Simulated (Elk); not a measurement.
## Yb: levels along high-symmetry lines

```xyz
1
Lattice="0.0000 2.7431 2.7431 2.7431 0.0000 2.7431 2.7431 2.7431 0.0000" Properties=species:S:1:pos:R:3 pbc="T T T"
Yb    0.0000    0.0000    0.0000
```

The cell comes from COD entry 9010997, which wasn't checked; take it as a given geometry.

Where the f shell is localised, expect the real compound to differ from this run without U.

No spin–orbit coupling, which matters for the heavy atoms here.

Computed with Elk 11.2.3 with local patches, DFT, PBE, all-electron APW+lo, Dirac cores, scalar-relativistic bands.

Settings: a Γ-centred 10×10×10 k mesh, Fermi–Dirac smearing of 0.0816 eV, R·Kmax = 8 on the mean sphere radius, lmax = 10, no spin polarisation; no run of a second program bears this one out, and levels, gaps and moments can depend on Elk's basis and start.

Points in fractions of the reciprocal vectors of this cell: Γ (0, 0, 0), X (0.5, 0, 0.5), U (0.625, 0.25, 0.625), K (0.375, 0.375, 0.75), L (0.5, 0.5, 0.5), W (0.5, 0.25, 0.75). The path joins them by straight lines in the order Γ–X–U–K–Γ–L–W–X; legs that retrace an earlier one aren't tabulated. Energies are in eV from the Fermi level.

Task: Metal or insulator at this level of theory?

Result: No gap opens: metallic or semimetallic.

Task: Tabulate bands 10 to 15, counted from the lowest band of the run, along the path.

Result: 
```
k (1/Å)  point  band 10  band 11  band 12  band 13  band 14  band 15
   0.00      Γ    -0.40    -0.40    -0.40     2.72     2.72     2.72
   0.11           -0.40    -0.40    -0.40     2.63     2.75     2.75
   0.22           -0.40    -0.40    -0.40     2.40     2.84     2.84
   0.33           -0.41    -0.41    -0.41     2.07     3.00     3.00
   0.44           -0.42    -0.42    -0.42     1.71     3.17     3.23
   0.55           -0.43    -0.43    -0.43     1.36     2.63     3.52
   0.65           -0.44    -0.43    -0.43     1.03     2.14     3.89
   0.76           -0.45    -0.43    -0.43     0.75     1.74     4.32
   0.87           -0.46    -0.42    -0.42     0.53     1.46     4.82
   0.98           -0.44    -0.42    -0.42     0.37     1.32     5.40
   1.09           -0.43    -0.42    -0.42     0.28     1.28     5.91
   1.15      X    -0.43    -0.42    -0.42     0.27     1.28     5.92
   1.20           -0.42    -0.42    -0.42     0.27     1.27     5.78
   1.30           -0.42    -0.42    -0.41     0.29     1.22     5.26
   1.40           -0.42    -0.41    -0.38     0.30     1.13     4.71
   1.50           -0.42    -0.41    -0.26     0.21     1.03     4.31
   1.55      U    -0.42    -0.41    -0.15     0.12     0.98     4.12
   1.60           -0.42    -0.41    -0.12     0.09     0.96     3.87
   1.71           -0.43    -0.42    -0.05     0.09     0.95     3.35
   1.82           -0.44    -0.42    -0.01     0.11     0.95     3.01
   1.93           -0.45    -0.42     0.00     0.11     0.96     2.93
   2.04           -0.43    -0.42    -0.03     0.10     0.95     3.15
   2.14           -0.42    -0.41    -0.08     0.08     0.95     3.59
   2.25      K    -0.42    -0.41    -0.15     0.12     0.98     4.12
   2.36           -0.42    -0.41    -0.26     0.22     0.89     3.77
   2.47           -0.44    -0.42    -0.41     0.64     0.86     3.53
   2.58           -0.44    -0.42    -0.40     0.89     1.10     3.38
   2.69           -0.43    -0.42    -0.40     1.00     1.57     3.34
   2.80           -0.44    -0.43    -0.40     1.18     2.03     3.41
   2.91           -0.44    -0.43    -0.40     1.43     2.43     3.53
   3.02           -0.44    -0.42    -0.40     1.74     2.72     3.25
   3.13           -0.42    -0.41    -0.40     2.07     2.84     3.02
   3.25           -0.41    -0.40    -0.40     2.39     2.81     2.85
   3.36           -0.40    -0.40    -0.40     2.63     2.75     2.75
   3.47      Γ    -0.40    -0.40    -0.40     2.72     2.72     2.72
   3.57           -0.40    -0.40    -0.40     2.63     2.75     2.75
   3.68           -0.41    -0.41    -0.40     2.41     2.82     2.82
   3.78           -0.42    -0.42    -0.39     2.10     2.91     2.91
   3.88           -0.43    -0.43    -0.39     1.74     2.95     2.95
   3.99           -0.43    -0.43    -0.40     1.37     2.90     2.90
   4.09           -0.42    -0.42    -0.40     1.00     2.79     2.79
   4.20           -0.42    -0.42    -0.40     0.65     2.68     2.68
   4.30           -0.41    -0.41    -0.39     0.34     2.58     2.58
   4.41           -0.41    -0.41    -0.39     0.13     2.54     2.54
   4.46      L    -0.41    -0.41    -0.39     0.10     2.53     2.53
   4.51           -0.41    -0.41    -0.39     0.10     2.50     2.54
   4.62           -0.41    -0.41    -0.40     0.08     2.31     2.65
   4.73           -0.41    -0.41    -0.40     0.04     2.00     2.84
   4.84           -0.43    -0.41    -0.38     0.01     1.64     3.08
   4.94           -0.44    -0.41    -0.28    -0.01     1.29     3.19
   5.05           -0.45    -0.42     0.00     0.06     0.99     2.97
   5.16           -0.45    -0.42     0.03     0.48     0.77     2.58
   5.27      W    -0.45    -0.42     0.05     0.69     0.69     2.37
   5.37           -0.44    -0.42    -0.06     0.56     0.84     2.59
   5.48           -0.43    -0.42    -0.26     0.45     0.98     3.16
   5.58           -0.43    -0.42    -0.37     0.36     1.11     3.93
   5.68           -0.42    -0.42    -0.41     0.30     1.22     4.82
   5.79           -0.42    -0.42    -0.42     0.27     1.27     5.72
   5.84      X    -0.43    -0.42    -0.42     0.27     1.28     5.92
```

The Elk run behind this took 48 s (wall time) on one thread of Arm Neoverse V2. Command: `OMP_NUM_THREADS=1 elk`. The host was shared, so the time is rough.
